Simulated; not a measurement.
**TiSi: equation of state with PBE**

TiSi:

```
Ti Si
1.0
     3.79895    0.00000    0.00000
     0.00000    1.80670    2.13948
     0.00000   -1.80670    2.13948
Ti Si
1 1
Direct
  0.00000 0.04484 0.04484
  0.50000 0.55666 0.55666
```

The cell comes from a database or a generator and needn't be the stable form of this composition.

```
Program             : unnamed code
Task                : equation of state
Functional          : PBE
Potentials or basis : all-electron LAPW, scalar-relativistic
Basis error allowed : 0.0005 eV/atom
k mesh              : 7 × 10 × 10
Occupations         : fermi-dirac, width 0.05 eV
Spin                : no spin polarisation
```

```yaml
Equilibrium_volume: 14.67 Å³/atom
Bulk_modulus_at_fixed_shape_and_positions: 137 GPa
Pressure_derivative_of_the_bulk_modulus: 4.1
```

Energy against volume, from the lowest point:
| volume (Å³/atom) | energy (meV/atom) |
| --- | --- |
| 13.803 | 24.18 |
| 14.097 | 10.20 |
| 14.391 | 2.33 |
| 14.684 | 0.00 |
| 14.978 | 2.68 |
| 15.272 | 9.88 |
| 15.566 | 21.15 |

All runs of the series together: 3.4 min on 1 thread of Arm Neoverse V1, on a shared host.

Caveat: the cell was scaled at fixed shape and fractional positions, which overstates the stiffness of a crystal with free parameters, most of all of layers and chains.
